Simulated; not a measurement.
MoSe2: from supercell energies to defect levels (Se on the Mo site)

Theory: DFT PBE, scalar-relativistic, plane waves, PAW. (420 eV cutoff, 2×2×2 k-mesh, shifted by half a step, Gaussian smearing of 0.01 eV, collinear spin in charge +1, -1 alone)

Host crystal, relaxed:

```
Mo Se
1.0
     1.66048    0.95868    7.49575
    -1.66048    0.95868    7.49575
     0.00000   -1.91736    7.49575
Mo Se
1 2
Direct
  0.66678 0.66678 0.66678
  0.40765 0.40765 0.40765
  0.25924 0.25924 0.25924
```

The Se on the Mo site was set at (0.667, 0.667, 0.667) of the host cell, in a supercell of 39 sites (931 Å³), relaxed at fixed cell in each charge q. The host's Kohn–Sham gap is 1.42 eV and its static dielectric constant 11.4 (mean). For each charge: the supercell's free energy over the neutral one with q electrons exchanged at the valence band top, F(q) − F(0) + qE_v; the image-charge term; and the term that aligns the potential far from the defect with the host's.

```json
{"q": "+1", "F(q) − F(0) + qE_v (eV)": "-0.213", "image charge (eV)": "0.211", "alignment (eV)": "-0.119"}
{"q": "0", "F(q) − F(0) + qE_v (eV)": "0.000", "image charge (eV)": "0.000", "alignment (eV)": "0.000"}
{"q": "-1", "F(q) − F(0) + qE_v (eV)": "0.520", "image charge (eV)": "0.211", "alignment (eV)": "0.034"}
```

**Question.** Add the terms and find the levels between neighbouring charges, ε(q/q′) = [A(q′) − A(q)]/(q − q′), with and without the two corrections.

**Answer.** A(q): -0.120 eV for +1, 0.000 eV for 0, 0.764 eV for -1.
| level | corrected (eV over E_v) | uncorrected (eV) |
| --- | --- | --- |
| (+1/0) | 0.12 | 0.21 |
| (0/-1) | 0.76 | 0.52 |

As a check, a point charge in a simple cubic cell of this volume has q²αe²/(2εL) = 0.184 q² eV (e² = 14.40 eV Å, α = 2.837, L = 9.76 Å); the shape of the real cell and the anisotropy of ε can change it somewhat. The term grows as q², so it pushes donor levels down and acceptor levels up. The program doubts the alignment for q = +1, -1, so levels beside it are uncertain by about that term.

**Question.** Which of these charges is lowest with the Fermi level at the valence band top, at mid-gap and at the conduction band bottom?

**Answer.** The line A(q) + qE_F that lies lowest gives the charge: +1 at E_F = 0.00 eV, 0 at E_F = 0.71 eV, -1 at E_F = 1.42 eV. Charges beyond those computed could lie lower near the band edges.

**Question.** The neutral defect forms at 5.51 eV with atoms taken from and returned to the elements. What are the formation energies at those three Fermi levels, and what share of sites would hold the defect at 1200 K with E_F at mid-gap, if the host still stood at that temperature?

**Answer.** E_f = E_f(0) + A(q) + qE_F = 5.39, 5.51, 4.86 eV. In the dilute limit the share is exp(−E_f/k_BT) = exp(−5.514/0.1034) = 6.9×10⁻²⁴, leaving out degeneracy and vibrational entropy. Both elements stand at their elemental potentials, a limit that the host or competing compounds often put out of reach. The small cell and the narrow Kohn–Sham gap leave errors of tenths of an eV or more, which change the share by orders of magnitude.

This form isn't the usual stable structure of the compound.

Timing: 6 of the runs behind this took 3.3 s to 5.9 min of wall time each (median 1.8 min), on 1 to 4 threads of AMD EPYC 7B13 (Zen 3) or Intel Xeon at 2.5 GHz (Skylake/Cascade Lake), where recorded. Of these: PBE single point, 51 s on 4 threads; PBE relaxation (3 runs), 2.8 to 5.9 min each on 4 threads. Launch command of the longest: `dft run input.yaml --threads 4 --pin off --max-ram 10240MiB --backend cpu --events-out ev --progress --plain --runs-dir out`. Each time covers all that its run computed. Some machines were shared, so the times are rough. The program was a development build.
